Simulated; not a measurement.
**InHO2: the band gap up the ladder of functionals**

An exercise on one series of results from a longer session: the logs are not shown, and one member is left open.

The runs shown are made with an electronic-structure code. PAW datasets, plane waves. Calculated at 0 K for a non-magnetic cell.

### The structure to begin with

The cell was relaxed beforehand with r2SCAN.

The symmetry is Pnnm (No. 58, orthorhombic); a = 4.519 Å, b = 5.272 Å, c = 3.286 Å in the conventional setting, 9.79 Å³ an atom. Around In lie 6 O at 2.18–2.19 Å; around H lie 2 O at 1.21 Å; around O lie 1 H at 1.21 Å.

The structure in full:

```cif
data_structure
_symmetry_space_group_name_H-M 'P 1'
_symmetry_Int_Tables_number 1
_cell_length_a 4.5194
_cell_length_b 5.2723
_cell_length_c 3.2856
_cell_angle_alpha 90.000
_cell_angle_beta 90.000
_cell_angle_gamma 90.000
_cell_volume 78.29
loop_
_atom_site_label
_atom_site_type_symbol
_atom_site_fract_x
_atom_site_fract_y
_atom_site_fract_z
_atom_site_occupancy
In1 In 0.50000 0.50000 0.50000 1
In2 In 0.00000 0.00000 0.00000 1
H1 H 0.50000 0.00000 0.50000 1
H2 H 0.00000 0.50000 0.00000 1
O1 O 0.27969 0.86930 0.50000 1
O2 O 0.72031 0.13070 0.50000 1
O3 O 0.22031 0.36930 0.00000 1
O4 O 0.77969 0.63070 0.00000 1
```

The first run:

File input.yaml:

```yaml
crystal:
  lattice:
    - [4.519431783, 0.0, 0.0]
    - [0.0, 5.2723182851, 0.0]
    - [0.0, 0.0, 3.2855747608]
  atoms:
    - { symbol: In, position: [0.5, 0.5, 0.5] }
    - { symbol: In, position: [0.0, 0.0, 0.0] }
    - { symbol: H, position: [0.5, 0.0, 0.5] }
    - { symbol: H, position: [0.0, 0.5, 0.0] }
    - { symbol: O, position: [0.2796867433, 0.8692956564, 0.5] }
    - { symbol: O, position: [0.7203132567, 0.1307043436, 0.5] }
    - { symbol: O, position: [0.2203132567, 0.3692956564, 0.0] }
    - { symbol: O, position: [0.7796867433, 0.6307043436, 0.0] }
kpoints:
  mp_grid: { grid: [6, 6, 8] }
  band_path:
    path:
      - [[0.0, 0.0, 0.0], [0.5, 0.0, 0.0], [0.5, 0.5, 0.0], [0.0, 0.5, 0.0], [0.0, 0.0, 0.0], [0.0, 0.0, 0.5], [0.5, 0.0, 0.5], [0.5, 0.5, 0.5], [0.0, 0.5, 0.5], [0.0, 0.0, 0.5]]
      - [[0.5, 0.0, 0.0], [0.5, 0.0, 0.5]]
      - [[0.0, 0.5, 0.0], [0.0, 0.5, 0.5]]
      - [[0.5, 0.5, 0.0], [0.5, 0.5, 0.5]]
    npoints: 10
hamiltonian:
  xc: pbe
scf:
  occupations: { method: fermi_dirac, width: 0.02 }
  n_extra_bands: 6
output:
  forces: true
  stress: true
  eigenvalues: true
  write_density: true
  write_potential: true
  elf: true
  volumetric_format: npy
```

Started as:

```console
dft run input.yaml --threads 4 --pin off --max-ram 5529MiB --backend cpu --events-out ev --progress --plain --runs-dir out
```

Among the steps run: Band structure with PBE; Single point with r2SCAN; HSE06; PBE+SOC; PBE0.

One table of the session follows, with a row left open; its other results are not shown here.

| level | gap (eV) |
| --- | --- |
| PBE | 2.10 |
| r2SCAN | 2.68 |
| HSE06 | 3.68 |
| PBE+SOC | 2.10 |
| PBE0 | ? |

**Question.** Estimate the row for PBE0.

As computed: gap (eV): 4.40. In the column «gap (eV)» it is the highest.

Meshes: PBE 6×6×8, r2SCAN 6×6×8, HSE06 4×4×4, PBE+SOC 6×6×8, PBE0 4×4×4

In words: The gap runs from 2.10 eV (PBE+SOC) to 4.40 eV (PBE0). PBE reaches 57 % of the HSE06 value, and r2SCAN 73 %. PBE0 lies 0.72 eV above HSE06, which differs from it by screening the long-range exchange.

Caveats from the session: Warnings in the runs' records: stress exchange threshold loose, stress scf threshold loose.

Cost: 5 timed runs behind this (inputs of 8 atoms) took 6.4 to 68 s of wall time each (median 34 s), on 4 threads of Arm Neoverse V1. For example: PBE band structure, 6.4 s; r2SCAN single point, 8.9 s; HSE06 single point, 68 s; PBE0 single point, 68 s. The times give a sense of scale, and aren't a controlled comparison. The hosts were shared with other jobs. The program was a development build.
